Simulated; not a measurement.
The system is HfS2.

```
Hf S
1.0
     3.63966    0.00000    0.00000
    -1.81983    3.15204    0.00000
     0.00000    0.00000    6.05556
Hf S
1 2
Direct
  0.00000 0.00000 0.00000
  0.33333 0.66667 0.23605
  0.66667 0.33333 0.76395
```

The cell is a database's computed one.

```yaml
Program: an electronic-structure code
Task: relaxation of cell and atoms
Functional: PBEsol
Potentials_or_basis: built-in PAW
Cutoff: "420 eV (not typed: the program's choice for these potentials)"
k_mesh: 8 × 8 × 5
Occupations: fermi-dirac, width 0.05 eV
Spin: no spin polarisation
```

At the start: volume 23.16 Å³/atom.

Where does the relaxation end?

It ends after 5 steps and the volume is 22.16 Å³/atom (-4.3 %); space group P-3m1 (No. 164, to 0.05 Å).

Step by step:
```tsv
step	energy change (eV)	largest force (eV/Å)	volume (Å³)
1	0.0000	0.0137	69.47
2	-0.0121	0.0135	67.24
3	-0.0124	0.0018	66.88
4	-0.0126	0.0054	66.49
5	-0.0122	0.0051	66.49
```

Final structure:
```yaml
crystal:
  lattice:
    - [3.59264, 0.00000, 0.00000]
    - [-1.79632, 3.11132, 0.00000]
    - [0.00000, 0.00000, 5.94846]
  atoms:
    - { symbol: Hf, position: [0.00000, 0.00000, 0.00000] }
    - { symbol: S, position: [0.33333, 0.66667, 0.24370] }
    - { symbol: S, position: [0.66667, 0.33333, 0.75630] }
```

Caveat: the plane-wave basis is chosen anew once the cell has moved, so the energies of steps on either side of that aren't comparable; this functional lacks dispersion, which binds the layers, so the pressure and a relaxed spacing across them are unreliable; the PAW data sets come from PBE, with cores solved anew for the run's functional, which leaves a small shift of forces and pressure.

Run time: the PBEsol cell relaxation behind this (3 atoms in its input) took 22 s of wall time on 2 threads of Intel Xeon at 2.5 GHz (Skylake/Cascade Lake), with a peak memory of 0.42 GiB. Command: `dft run input.yaml --threads 2 --pin off --max-ram 5632MiB --backend cpu --events-out ev --progress --plain --runs-dir out`. The host was shared, so the time is rough. The program was a development build.
